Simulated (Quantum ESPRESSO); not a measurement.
**MnPt under changes of volume**

One of the cells (14.656 Å³/atom); the others are scaled copies at fixed shape and fractional positions:

```
Pt Mn
1.0
     2.83000    0.00000    0.00000
     0.00000    2.83000    0.00000
     0.00000    0.00000    3.66000
Pt Mn
1 1
Direct
  0.50000 0.50000 0.50000
  0.00000 0.00000 0.00000
```

```yaml
Program: Quantum ESPRESSO 7.5
Functional: PBEsol
Potentials_or_basis: GBRV 1.5 PBEsol
Cutoff: 612 eV
Density_cutoff: 4898 eV
k_mesh: 9 × 9 × 7
Occupations: fermi-dirac, width 0.05 eV
Spin: collinear spin, ferromagnetic start
Starting_moments: "[0.0, 4.0] μB"
```

```csv
volume (Å³/atom),energy over the lowest point (meV/atom),pressure (GPa),moment (μB per cell)
13.777,11.04,6.6,3.95
14.070,1.84,2.4,4.02
14.363,0.00,-1.2,4.09
14.656,4.24,-4.3,4.17
14.949,?,?,?
15.243,28.27,-9.9,4.29
15.536,47.45,-12.3,4.33
```

Question: What does the run at 14.949 Å³/atom give?

Answer: Energy over the lowest point 13.73 meV/atom; pressure -7.2 GPa; moment 4.24 μB per cell.

Worked out: A Birch-Murnaghan fit of order 3 (a polynomial in V^(-2/3)) to the other rows has its minimum at 14.31 Å³/atom with B0 = V·E''(V) = 169 GPa and B' = 4.7 at fixed shape and positions, which overstates the stiffness. It gives 13.78 meV/atom at 14.949 Å³/atom, against the run's 13.73, and -dE/dV = -6.7 GPa, against -7.2. A parabola through the other rows of the moment, of slope 0.203 μB per Å³/atom there, gives 4.23 μB, against the run's 4.24.

Energies are extrapolated to zero smearing.

Time and hardware: 7 timed runs behind this (PBEsol single point; inputs of 2 atoms) needed 26 to 30 s of wall time each (median 28 s), on 2 MPI ranks of Intel Xeon Platinum 8488C (Sapphire Rapids). Launch command: `OMP_NUM_THREADS=1 mpirun -n 2 pw.x -nk 2 -in pw.in > pw.out`. The hosts were shared with other jobs.
